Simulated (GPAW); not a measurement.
SiO2:

```
Si O
1.0
     3.97557    2.29530    2.61654
    -3.97557    2.29530    2.61654
     0.00000   -4.59060    2.61654
Si O
3 6
Direct
  0.28433 0.50000 0.71567
  0.50000 0.71567 0.28433
  0.71567 0.28433 0.50000
  0.33352 0.66648 0.00000
  0.66648 0.00000 0.33352
  0.00000 0.33352 0.66648
  0.69051 0.50000 0.30949
  0.50000 0.30949 0.69051
  0.30949 0.69051 0.50000
```

The cell comes from a database or a generator and needn't be the stable form of this composition.

Base run:

| Quantity | Value |
| --- | --- |
| Program | GPAW 26.7.0 |
| Functional | PBEsol |
| Potentials or basis | PAW data sets generated in the run's folder for this functional |
| Cutoff | 800 eV |
| Basis | pw |
| k mesh | 4 × 4 × 4 |
| Occupations | fermi-dirac, width 0.05 eV |
| Spin | no spin polarisation |

Its results: band gap on the k mesh 5.78 eV, direct.

Task: After a change of settings the same cell gave: band gap on the k mesh 9.25 eV, indirect (least direct gap 9.26 eV). Which change was it?
A. functional from PBEsol to vdW-DF2; potentials or basis from PAW data sets generated in the run's folder for this functional to GPAW PAW data sets (gpaw-data 1.2.1)
B. functional from PBEsol to LDA; potentials or basis from PAW data sets generated in the run's folder for this functional to the program's PAW data sets (release 1.2.1) made for this functional
C. functional from PBEsol to TB-mBJ; potentials or basis from PAW data sets generated in the run's folder for this functional to GPAW PAW data sets for LDA (gpaw-data 1.2.1)
D. functional from PBEsol to RPBE; potentials or basis from PAW data sets generated in the run's folder for this functional to the program's PAW data sets (release 1.2.1) made for this functional

Result: C.

Caveats: a model potential gives levels but no total energy (some runs).

Cost: 9 timed runs behind this (inputs of 9 atoms) took 63 s to 8.8 min of wall time each (median 73 s), on one thread of Arm Neoverse V2. For example: LDA single point, 72 s; PBE single point, 73 s; RPBE single point, 74 s; PBEsol single point, 75 s; vdW-DF2 single point, 76 s; TB-mBJ single point, 8.8 min. Each time covers all that its run computed. The hosts were shared with other jobs, which can slow a run.
